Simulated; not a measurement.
## In₂Ag₂GeSe₆: Coordination and In-113 quadrupole coupling

Cell: a COD entry, its atoms then relaxed with PBE in this cell.

Space group Cc (No. 9); a = 12.6920, b = 7.4920, c = 12.6440 Å, β = 109.50°.

| site | Wyckoff | site symmetry | x | y | z |
| --- | --- | --- | --- | --- | --- |
| In1 | 4a | 1 | 0.2282 | 0.0629 | 0.2637 |
| In3 | 4a | 1 | 0.4138 | 0.0999 | 0.0651 |
| Ag5 | 4a | 1 | 0.5945 | 0.2132 | 0.4254 |
| Ag7 | 4a | 1 | 0.8868 | 0.0916 | 0.2487 |
| Ge | 4a | 1 | 0.6641 | 0.2617 | 0.0038 |
| Se11 | 4a | 1 | 0.0801 | 0.0054 | 0.0613 |
| Se13 | 4a | 1 | 0.5817 | 0.7718 | 0.3085 |
| Se15 | 4a | 1 | 0.2820 | 0.2397 | 0.8753 |
| Se17 | 4a | 1 | 0.6240 | 0.0117 | 0.0977 |
| Se19 | 4a | 1 | 0.4042 | 0.2404 | 0.2519 |
| Se21 | 4a | 1 | 0.3585 | 0.7553 | 0.0434 |

One atom of each set is listed; the run and its k-mesh use a cell of 22 atoms with edges of 7.37, 7.37, 12.64 Å.

All values are calculated (DFT, PBE, plane waves and PAW, scalar-relativistic, 420 eV cutoff, Γ-centred 5×5×3 k-points, Fermi–Dirac smearing 0.02 eV), not measured.

Q(In-113) = 761.0 mb.

Q: Order the In environments from the weakest to the strongest quadrupole coupling.
A. In1: 4 Se at 2.63–2.66 Å
B. In3: 4 Se at 2.63–2.67 Å

A: A (88.4 MHz, η = 0.72), B (120 MHz, η = 0.25).

Like point charges on the first shell alone (each adding as 1/d³) would give the same order.

Without spin–orbit coupling (the program notes it for In) the gradients can shift by some per cent, and by up to a factor of two, as the program warns. With a gap of 0.4 eV on this mesh, the gradients can still move by some per cent as the k-mesh gets denser.

Timing: the run behind this (22 atoms in its input) needed 10 min (wall time) on 4 threads of AMD EPYC 7R43 (Zen 3). The command was `dft run input.yaml --threads 4 --pin off --max-ram 8192MiB --backend cpu --events-out ev --progress --plain --runs-dir out`. The host was shared with other jobs. The program was a development build.
